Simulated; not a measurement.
# GaSe (R3m): notebook

The runs below take GaSe through single point, with HSE06 form with a typed share of exact exchange.

All numbers are computed with an electronic-structure code; they aren't measurements. Logs are shortened: lines on timing, memory, paths and dates and some standing lists are left out, and cuts for length are marked.

## Step 1: Starting point

Symmetry: R3m, No. 160, trigonal system. The conventional cell has a = 3.774 Å, b = 3.774 Å, c = 26.114 Å, α = 90.00°, β = 90.00°, γ = 120.00°. Around Se (site symmetry 3m) lie 3 Ga at 2.47 Å. Around Se (site symmetry 3m) lie 3 Ga at 2.47 Å. Around Ga (site symmetry 3m) lie 1 Ga at 2.44 Å and 3 Se at 2.47 Å. Ga (site symmetry 3m) has 1 Ga at 2.44 Å and 3 Se at 2.47 Å as nearest neighbours.

Measurements of this composition are mostly on another form, of space group No. 187.

## Step 2: Single point, HSE06 form with a typed share of exact exchange

File input:

```
crystal:
  lattice:
    - [1.8870902652, 1.0895120726, 8.7046986292]
    - [-1.8870902652, 1.0895120726, 8.7046986292]
    - [0.0, -2.1790241452, 8.7046986292]
  atoms:
    - { symbol: Se, position: [0.57597467, 0.57597467, 0.57597467] }
    - { symbol: Se, position: [0.75767237, 0.75767237, 0.75767237] }
    - { symbol: Ga, position: [0.95353952, 0.95353952, 0.95353952] }
    - { symbol: Ga, position: [0.04681344, 0.04681344, 0.04681344] }
hamiltonian:
  xc: { exchange: pbe, correlation: pbe, exx: { coeff: 0.4, omega: 0.2 } }
  pseudopotentials: { kind: paw }
kpoints:
  mp_grid: { grid: [4, 4, 4] }
scf:
  occupations: { method: fermi_dirac, width: 0.05 }
output:
  forces: true
  stress: true
  eigenvalues: true
```

Potentials or basis: built-in PAW.

Output:

```text
Warning: output.stress: scf.convergence.dr2_threshold = 1e-7 eV (the SCF's general default) is looser than the 4e-10 eV advised for a printed stress (1e-10 eV for each atom of the cell: 4). What an SCF threshold leaves in a stress goes as its square root, and in the free energy as the threshold itself, and one threshold admits the most on a small cell: of the crystals measured, under no hybrid functional and no lock of the moments, on runs that ended without the residual-converged pass, on stresses that held no estimate of that error, the worst erred by over 100 MPa in a component at 1e-7 eV an atom and by under 5 at 1e-10. Set scf.convergence.dr2_threshold to 4e-10 eV or tighter. The threshold is an SCF's pass mark: one that does not reach it within its budget of iterations ends unconverged, or closes short of it on a stop that the run arms, and scf.convergence.dr2_threshold's page says what that costs each kind of run
Warning: output.stress: scf.exx.energy_threshold = 1e-6 eV is looser than the 4e-8 eV advised for a stress under a hybrid functional (1e-8 eV for each atom of the cell: 4). Every SCF of the exchange loop can meet its threshold on dr2 while the loop round them stops early: no threshold on dr2 bounds what that leaves in the stress. Set scf.exx.energy_threshold to 4e-8 eV or tighter. The threshold is the loop's pass mark: a loop that does not reach it within its budget of cycles ends unconverged, and scf.exx.energy_threshold's page has the law
basis.fft_grid_basis auto: the FFT boxes are laid along the combinations [[1, 0, -1], [0, 1, -1], [0, 0, 1]] of the cell's own vectors, 3.774, 3.774 and 8.973 Å long. The dense box has 27×27×60 points. Along the cell's own vectors, as sized, it would have 60×60×60, 4.94 times as many. Of the 6 symmetry operations that the crystal satisfies within crystal.symmetry.tolerance (time reversal apart; of a slab, those that keep its plane) the dense box along the cell's own vectors carries 6, and the one as laid loses 4 of those. basis.fft_grid_basis: typed keeps the cell's own vectors: state it where this run's energies or levels are differenced outside the engine with another run's, or held beside a run that keeps those vectors.
GPUs: using 1 of 1 available (devices: 1).
Engine: dft, x86_64-unknown-linux-gnu
Pseudopotentials: kind: paw
Pseudopotential: Se, paw, valence charge 16, recommended cutoff 420 eV (normal), Se.paw
Pseudopotential: Ga, paw, valence charge 13, recommended cutoff 420 eV (normal), Ga.paw
Functional definition: unnamed
  parameter a_1 = 0.4
  parameter omega_1 = 0.2/angstrom
  exchange = pbe_x + (-a_1)*pbe_x_sr(omega_1) + a_1*exact_x_sr(omega_1)
  correlation = pbe_c
device memory: the entry about to start is reckoned to put 1.1 GiB on a device that reports 78.6 GiB free (of which the cap on the GPU budget leaves the run 18.0 GiB)
GPU FFT provider: cuFFT
GPU libraries: cuBLAS 13.8.2, cuFFT 12.4.0, cuSOLVER 12.3.4
Crystal: 4 atoms, lattice volume = 107.382 Å³
Basis set: ecut = 420 eV, 2111 PW (Γ), FFT grids on a1−a3, a2−a3, a3, exchange–correlation on 54×54×120 points (8 copies of the dense FFT grid, shifted against one another)
Bands: 35, of which v1, the nominal top of the filled ones, is band 29 counted from 1 (28 counted from 0)
Symmetry: 6 space group operations
Space group: R3m (ITA 160), of the structure as read, at distance tolerance 4.8e-5 Å
k-points: 13 of 64 (time reversal used)
Non-local potential: Se, projectors of the file, l = 0: 2, l = 1: 2, l = 2: 3, l = 3: 1
Non-local potential: Ga, projectors of the file, l = 0: 2, l = 1: 2, l = 2: 3, l = 3: 1
PAW form: soft (Blöchl's): semilocal exchange-correlation on the pseudo side does not see the compensation charge
PAW frozen core: Se, regenerated for the run's functional, and the local potential with it (the file was generated under x = pbe(κ = 0.804, μ = 0.2195149727645171), c = pbe(β = 0.06672455060314922))
PAW frozen core: Ga, regenerated for the run's functional, and the local potential with it (the file was generated under x = pbe(κ = 0.804, μ = 0.2195149727645171), c = pbe(β = 0.06672455060314922))
PAW one-centre angular grid: Se, 590 points (default); XC on 64 Gauss nodes
PAW one-centre angular grid: Ga, 590 points (default); XC on 64 Gauss nodes
Initial density: superposition of atomic densities (neutral atoms: chi_scale 0, normalization atom), corrected by the library's trained network
Initial wavefunctions: pseudopotential atomic-orbital guess
GPU buffer pool allocated for 43740 grid points (all kernels)
GPU transforms: local potential and band sums: pruned to the plane-wave sphere, on 25×25×60
Functional: x = pbe(κ = 0.804, μ = 0.2195149727645171), c = pbe(β = 0.06672455060314922), warm-up for x = pbe(κ = 0.804, μ = 0.2195149727645171) + 0.4 (exact − pbe) at short range (hse, ω = 0.2 Å⁻¹), c = pbe(β = 0.06672455060314922)
SCF iter   1: F=—  HF=-18506.430751 eV  |F-HF|=—  |Δ(HF+E_count)|=         —  Δρ=1.24e-3  dr2=2.10e-3  ethr=1.77e-3  ⟨swp⟩=7.1  Hψ=1769  notcnv=0
preconditioner: auto → none  [insulator: Δε(μ)=1.343 eV  Ē_g=14.626 eV  σ=0.050 eV  W_gap=1.00  n_scr=30 (ndim 8)  ℏωp=22.1 eV  f_vac=0.184  D(μ)=0.00/eV (n_scr^D=0)]
SCF iter   2: F=—  HF=-18506.431180 eV  |F-HF|=—  |Δ(HF+E_count)|=   4.30e-4  Δρ=5.83e-4  dr2=1.72e-3  ethr=3.62e-6  ⟨swp⟩=4.1  Hψ=1491  notcnv=0
[... 41 lines left out ...]
SCF iter   7: F=—  HF=-18513.226121 eV  |F-HF|=—  |Δ(HF+E_count)|=   5.02e-8  Δρ=1.84e-6  dr2=8.52e-9  ethr=5.55e-12  ⟨swp⟩=4.9  Hψ=1488  notcnv=0  defer=2
SCF iter   8: F=—  HF=-18513.226121 eV  |F-HF|=—  |Δ(HF+E_count)|=   2.30e-9  Δρ=2.73e-7  dr2=1.52e-9  ethr=5.55e-12  ⟨swp⟩=3.0  Hψ=951  notcnv=0
SCF iter   9: F=—  HF=-18513.226121 eV  |F-HF|=—  |Δ(HF+E_count)|=   5.60e-9  Δρ=6.00e-7  dr2=1.34e-9  ethr=1.00e-12  ⟨swp⟩=4.4  Hψ=1134  notcnv=0
SCF iter  10: F=-18513.226121 eV  HF=-18513.226121 eV  |F-HF|=1.42e-10  |Δ(HF+E_count)|=   1.03e-9  Δρ=2.71e-7  dr2=1.54e-10  ethr=1.00e-12  ⟨swp⟩=3.3  Hψ=888  notcnv=0
SCF 3 converged in 10 iterations: F = -18513.226121 eV  dr2 = 1.54e-10
  Residual-converged pass: ⟨swp⟩=3.0  Hψ=1088  notcnv=0  max |occ|·‖R‖ = 5.7e-7 eV (tolerance 6.3e-7 eV)  dr2=1.52e-10  dr2_onsite=1.95e-11  max |Δocc| = 2.6e-22
hybrid outer 2: dexx = +2.300e-5 eV, tail = 1.21e-6 eV, Δε = 7.08e-3 eV (about 4.22e-4 eV left of the loop's levels), ΔF = 5.02e-3 eV/Å (tail 3.82e-3)
GPU FFT provider: cuFFT
GPU libraries: cuBLAS 13.8.2, cuFFT 12.4.0, cuSOLVER 12.3.4
GPU buffer pool allocated for 43740 grid points (all kernels)
GPU transforms: local potential and band sums: pruned to the plane-wave sphere, on 25×25×60
Exchange kernel: α = 0.4000, screened, ω = 0.2000 Å⁻¹, Wigner–Seitz truncation, v(0) = 1108.0915 eV·Å³, q-mesh 4×4×4, nearest image of the exchange supercell L = 15.10 Å, pair-density grid 24×24×60, without the augmentation charges, whose exchange is taken in its separable form by FFT convolution over the k-point mesh (the finest that the files' search goes to), smooth part of the exact exchange by density-matrix convolution in up to 3.39 GiB of GPU memory as planned if the GPU has room (build and FFT work areas not counted)
Frozen-core exchange: fock
SCF iter   1: F=—  HF=-18513.226114 eV  |F-HF|=—  |Δ(HF+E_count)|=         —  Δρ=8.14e-6  dr2=4.13e-8  ethr=1.04e-8  ⟨swp⟩=5.2  Hψ=1013  notcnv=0
preconditioner: auto → none  [insulator: Δε(μ)=2.860 eV  Ē_g=18.684 eV  σ=0.050 eV  W_gap=1.00  n_scr=30 (ndim 8)  ℏωp=22.1 eV  f_vac=0.185  D(μ)=0.00/eV (n_scr^D=0)]
SCF iter   2: F=—  HF=-18513.226114 eV  |F-HF|=—  |Δ(HF+E_count)|=   4.51e-8  Δρ=4.91e-6  dr2=1.34e-8  ethr=6.22e-11  ⟨swp⟩=4.4  Hψ=1558  notcnv=0  defer=2
SCF iter   3: F=-18513.226114 eV  HF=-18513.226114 eV  |F-HF|=1.22e-9  |Δ(HF+E_count)|=   4.72e-8  Δρ=1.84e-6  dr2=1.86e-9  ethr=2.24e-11  ⟨swp⟩=3.5  Hψ=1021  notcnv=0  defer=2
SCF 4 converged in 3 iterations: F = -18513.226114 eV  dr2 = 1.86e-9
  Residual-converged pass: ⟨swp⟩=3.0  Hψ=1054  notcnv=0  max |occ|·‖R‖ = 8.3e-7 eV (tolerance 9.8e-7 eV)  dr2=1.90e-9  dr2_onsite=2.64e-9  max |Δocc| = 4.6e-22
hybrid outer 3: dexx = +3.135e-8 eV, tail = 9.94e-9 eV, Δε = 3.98e-4 eV (about 8.21e-5 eV left of the loop's levels), ΔF = 1.02e-3 eV/Å (tail 2.84e-4)
hybrid SCF converged: 3 outer / 21 inner (+4 warm-up), last move |dexx| = 3.13e-8 eV, tail = 9.94e-9 eV
Stability not checked: this state was not tested for a lower state beside it, because the functional holds exact exchange (a hybrid, or Hartree-Fock), whose exchange loop this test does not read (fock_operator; see scf.lower_state_search)
Free energy (F): -18513.226114 eV
Frozen-core exchange: fock
Harris-Foulkes:  -18513.226114 eV  (|F-HF|=1.22e-9)
Internal energy: -18513.226114 eV  (E = F + TS)
E sigma→0 (E₀):  -18513.226114 eV
Fermi energy:    6.535777 eV
--- Per-component energies (eV) ---
  E_band       = -1256.647589
  E_kinetic    = 463.089190
  E_local      = -10447.395787  (includes V_loc(G=0)·N_el)
  E_nonlocal   = -339.590066
  E_hartree    = 5021.943530
  E_xc         = -236.673495
  E_vxc        = -212.102094  (∫ρ·V_xc dr)
  E_exx        = -374.515218  (= α·E_x^exact, valence–valence)
  E_paw        = -7541.129117  (= ΣΔE_a)
  E_vpaw       = -15.503242  (= ΣTr[D̂ρ^β])
  E_aug_tail   = -0.001405  (compensation charges beyond the density's cutoff)
  E_ewald      = -5055.844555
  E_core_change = -3.109191  (= ΣΔE_core)
  E_smearing   = -0.000000  (= −TS)
  E_closure    = 0.000001  (closes the sum)
  Σ components = -18513.226114   (vs F -18513.226114, Δ=0.00e0)
--- Forces (eV/Å), atoms counted from 1 ---
  atom   1  Se     0.00000000    -0.00000000     0.18678071
  atom   2  Se     0.00000000    -0.00000000    -0.17804514
  atom   3  Ga     0.00000000     0.00000000    -0.28912521
  atom   4  Ga     0.00000000     0.00000000     0.28039206
  max |Σ_I F_I| component: 2.41e-6 eV/Å
--- Stress (GPa, compression-positive) ---
       -0.401851       0.000000       0.000000
        0.000000      -0.401851      -0.000000
        0.000000      -0.000000      -0.245196
  P = ⅓ Tr σ = -0.3496 GPa (-3.496 kbar)
--- Band table (eV; the first three rows and the last of 13) ---
  k-point 0: bands = ["-48.1974", "-48.1974", "-48.1943", "-48.1943", "-48.1585", "-48.1585", "-48.1558", "-48.1558", "-48.1424", "-48.1398", "-13.8838", "-13.7833", "-13.7833", "-13.7271", "-13.7271", "-13.7138", "-13.7138", "-13.5552", "-13.5552", "-13.4907", "-10.7204", "-10.4443", "-2.3760", "1.2312", "3.9132", "3.9132", "4.0385", "4.0385", "4.1962", "8.5809", "9.1557", "10.9702", "10.9702", "12.4772", "12.4772"]
  k-point 1: bands = ["-48.1973", "-48.1971", "-48.1943", "-48.1941", "-48.1585", "-48.1585", "-48.1558", "-48.1558", "-48.1423", "-48.1397", "-13.8800", "-13.8313", "-13.7768", "-13.7708", "-13.7212", "-13.7084", "-13.7034", "-13.5806", "-13.5587", "-13.4597", "-10.0633", "-9.8338", "-2.1388", "0.1211", "1.1386", "2.4605", "3.0695", "3.2632", "4.3460", "8.6455", "9.4042", "11.2697", "11.6673", "11.6915", "13.3035"]
  k-point 2: bands = ["-48.1973", "-48.1968", "-48.1942", "-48.1938", "-48.1585", "-48.1585", "-48.1558", "-48.1558", "-48.1422", "-48.1396", "-13.8961", "-13.8536", "-13.8113", "-13.7743", "-13.7286", "-13.6899", "-13.6882", "-13.5945", "-13.5625", "-13.4381", "-9.1695", "-9.0370", "-3.0335", "-1.8854", "1.1085", "2.4198", "2.6516", "2.7416", "3.1924", "8.0540", "8.5828", "10.5619", "10.6535", "11.6981", "13.1326"]
  k-point 12: bands = ["-48.1974", "-48.1974", "-48.1943", "-48.1943", "-48.1585", "-48.1585", "-48.1558", "-48.1558", "-48.1424", "-48.1398", "-13.8838", "-13.7832", "-13.7832", "-13.7271", "-13.7271", "-13.7138", "-13.7138", "-13.5552", "-13.5552", "-13.4907", "-10.6663", "-10.5055", "-2.1989", "0.6361", "3.8887", "3.8887", "4.0649", "4.0649", "5.1226", "7.9821", "9.1564", "10.9489", "10.9489", "12.5111", "12.5111"]
```

It took 17 s on 1 × NVIDIA H100 80GB HBM3 with 2 threads of AMD EPYC 7R13 (Zen 3), shared host; peak memory 2.9 GiB.

What came out:

```
Free energy            : -18513.2261 eV
Pressure               : -0.3 GPa
Largest force          : 0.289 eV/Å
Band gap on the k mesh : 2.86 eV, direct
```

Forces on the atoms (eV/Å):
```
Se   0.000  0.000  0.187
Se   0.000  0.000 -0.178
Ga   0.000  0.000 -0.289
Ga   0.000  0.000  0.280
```

Caveat: the k mesh is coarse (spacing up to 0.48 Å⁻¹), so the values aren't converged, least of all with exact exchange; the PAW data sets come from PBE, with cores solved anew for the run's functional, which leaves a small shift of forces and pressure; the thresholds are loose for stress. A k mesh can miss the band edges.

## Step 3: Single point, HSE06 form with a typed share of exact exchange

input: that of step 2 with these lines changed.

```diff
@@ -11,3 +11,3 @@
 hamiltonian:
-  xc: { exchange: pbe, correlation: pbe, exx: { coeff: 0.4, omega: 0.2 } }
+  xc: { exchange: pbe, correlation: pbe, exx: { coeff: 0.5, omega: 0.2 } }
   pseudopotentials: { kind: paw }
```

Potentials or basis: built-in PAW.

Output:

```text
Warning: output.stress: scf.convergence.dr2_threshold = 1e-7 eV (the SCF's general default) is looser than the 4e-10 eV advised for a printed stress (1e-10 eV for each atom of the cell: 4). What an SCF threshold leaves in a stress goes as its square root, and in the free energy as the threshold itself, and one threshold admits the most on a small cell: of the crystals measured, under no hybrid functional and no lock of the moments, on runs that ended without the residual-converged pass, on stresses that held no estimate of that error, the worst erred by over 100 MPa in a component at 1e-7 eV an atom and by under 5 at 1e-10. Set scf.convergence.dr2_threshold to 4e-10 eV or tighter. The threshold is an SCF's pass mark: one that does not reach it within its budget of iterations ends unconverged, or closes short of it on a stop that the run arms, and scf.convergence.dr2_threshold's page says what that costs each kind of run
Warning: output.stress: scf.exx.energy_threshold = 1e-6 eV is looser than the 4e-8 eV advised for a stress under a hybrid functional (1e-8 eV for each atom of the cell: 4). Every SCF of the exchange loop can meet its threshold on dr2 while the loop round them stops early: no threshold on dr2 bounds what that leaves in the stress. Set scf.exx.energy_threshold to 4e-8 eV or tighter. The threshold is the loop's pass mark: a loop that does not reach it within its budget of cycles ends unconverged, and scf.exx.energy_threshold's page has the law
basis.fft_grid_basis auto: the FFT boxes are laid along the combinations [[1, 0, -1], [0, 1, -1], [0, 0, 1]] of the cell's own vectors, 3.774, 3.774 and 8.973 Å long. The dense box has 27×27×60 points. Along the cell's own vectors, as sized, it would have 60×60×60, 4.94 times as many. Of the 6 symmetry operations that the crystal satisfies within crystal.symmetry.tolerance (time reversal apart; of a slab, those that keep its plane) the dense box along the cell's own vectors carries 6, and the one as laid loses 4 of those. basis.fft_grid_basis: typed keeps the cell's own vectors: state it where this run's energies or levels are differenced outside the engine with another run's, or held beside a run that keeps those vectors.
GPUs: using 1 of 1 available (devices: 1).
[... 5 set-up lines as earlier in the session ...]
  parameter a_1 = 0.5
[... 3 set-up lines as earlier in the session ...]
device memory: the entry about to start is reckoned to put 1.1 GiB on a device that reports 78.6 GiB free (of which the cap on the GPU budget leaves the run 18.0 GiB)
GPU FFT provider: cuFFT
GPU libraries: cuBLAS 13.8.2, cuFFT 12.4.0, cuSOLVER 12.3.4
Crystal: 4 atoms, lattice volume = 107.382 Å³
Basis set: ecut = 420 eV, 2111 PW (Γ), FFT grids on a1−a3, a2−a3, a3, exchange–correlation on 54×54×120 points (8 copies of the dense FFT grid, shifted against one another)
[... 106 lines left out ...]
  E_xc         = -209.720512
  E_vxc        = -187.699232  (∫ρ·V_xc dr)
  E_exx        = -468.747704  (= α·E_x^exact, valence–valence)
  E_paw        = -7475.445266  (= ΣΔE_a)
  E_vpaw       = 77.908600  (= ΣTr[D̂ρ^β])
  E_aug_tail   = -0.001409  (compensation charges beyond the density's cutoff)
  E_ewald      = -5055.844555
  E_core_change = -3.922661  (= ΣΔE_core)
  E_smearing   = -0.000000  (= −TS)
  E_closure    = 0.000003  (closes the sum)
  Σ components = -18515.076416   (vs F -18515.076416, Δ=0.00e0)
--- Forces (eV/Å), atoms counted from 1 ---
  atom   1  Se     0.00000000    -0.00000000     0.28849370
  atom   2  Se     0.00000000    -0.00000000    -0.27940763
  atom   3  Ga     0.00000000     0.00000000    -0.37460058
  atom   4  Ga     0.00000000     0.00000000     0.36551426
  max |Σ_I F_I| component: 2.43e-7 eV/Å
--- Stress (GPa, compression-positive) ---
       -1.037841       0.000000       0.000000
        0.000000      -1.037841      -0.000000
        0.000000      -0.000000      -0.689418
  P = ⅓ Tr σ = -0.9217 GPa (-9.217 kbar)
--- Band table (eV; the first three rows and the last of 13) ---
  k-point 0: bands = ["-49.9139", "-49.9139", "-49.9107", "-49.9107", "-49.8750", "-49.8750", "-49.8722", "-49.8722", "-49.8584", "-49.8557", "-15.1539", "-15.0588", "-15.0588", "-15.0041", "-15.0041", "-14.9869", "-14.9869", "-14.8280", "-14.8280", "-14.7587", "-11.4299", "-11.1460", "-2.8084", "0.9293", "3.6561", "3.6561", "3.7843", "3.7843", "3.9739", "8.7952", "9.3508", "11.1605", "11.1605", "12.6908", "12.6908"]
  k-point 1: bands = ["-49.9138", "-49.9136", "-49.9107", "-49.9105", "-49.8750", "-49.8750", "-49.8722", "-49.8722", "-49.8583", "-49.8556", "-15.1494", "-15.1012", "-15.0517", "-15.0413", "-14.9939", "-14.9860", "-14.9777", "-14.8510", "-14.8315", "-14.7315", "-10.7565", "-10.5203", "-2.5470", "-0.1965", "0.8115", "2.1594", "2.7931", "2.9891", "4.1105", "8.7691", "9.6092", "11.4436", "11.8545", "11.8923", "13.4793"]
  k-point 2: bands = ["-49.9137", "-49.9134", "-49.9106", "-49.9102", "-49.8750", "-49.8750", "-49.8722", "-49.8722", "-49.8582", "-49.8555", "-15.1605", "-15.1241", "-15.0768", "-15.0485", "-15.0010", "-14.9677", "-14.9644", "-14.8648", "-14.8352", "-14.7114", "-9.8356", "-9.6994", "-3.4695", "-2.2841", "0.7771", "2.1242", "2.3585", "2.4505", "2.9332", "8.1472", "8.7561", "10.6983", "10.7977", "11.8829", "13.2646"]
  k-point 12: bands = ["-49.9139", "-49.9139", "-49.9107", "-49.9107", "-49.8750", "-49.8750", "-49.8722", "-49.8722", "-49.8584", "-49.8557", "-15.1540", "-15.0587", "-15.0587", "-15.0041", "-15.0041", "-14.9868", "-14.9868", "-14.8280", "-14.8280", "-14.7586", "-11.3736", "-11.2098", "-2.6220", "0.3057", "3.6311", "3.6311", "3.8112", "3.8112", "4.9058", "8.1930", "9.3523", "11.1384", "11.1384", "12.7263", "12.7263"]
```

Wall time 18 s (1 × NVIDIA H100 80GB HBM3 with 2 threads of AMD EPYC 7R13 (Zen 3), shared host); peak memory 2.9 GiB.

Results:

| Item | Value |
| --- | --- |
| Free energy | -18515.0764 eV |
| Pressure | -0.9 GPa |
| Largest force | 0.375 eV/Å |
| Band gap on the k mesh | 3.24 eV, indirect (least direct gap 3.29 eV) |

Forces on the atoms (eV/Å):
```
Se   0.000  0.000  0.288
Se   0.000  0.000 -0.279
Ga   0.000  0.000 -0.375
Ga   0.000  0.000  0.366
```

Levels at points of the mesh, in eV from the valence-band top:
| k point | band 26 | band 27 | band 28 | band 29 | band 30 | band 31 | band 32 | band 33 |
| --- | --- | --- | --- | --- | --- | --- | --- | --- |
| (0.00, 0.00, 0.00) | -1.25 | -1.12 | -1.12 | -0.93 | 3.89 | 4.44 | 6.25 | 6.25 |
| (0.00, 0.00, -0.50) | -2.78 | -2.55 | -2.46 | -1.97 | 3.24 | 3.85 | 5.79 | 5.89 |
| (0.00, -0.50, -0.50) | -2.83 | -2.66 | -2.49 | -1.87 | 3.36 | 3.71 | 5.56 | 5.83 |
| (-0.50, -0.50, -0.50) | -1.27 | -1.09 | -1.09 | 0.00 | 3.29 | 4.45 | 6.23 | 6.23 |

Caveat: the k mesh is coarse (spacing up to 0.48 Å⁻¹), so the values aren't converged, least of all with exact exchange; the PAW data sets come from PBE, with cores solved anew for the run's functional, which leaves a small shift of forces and pressure; the thresholds are loose for stress.
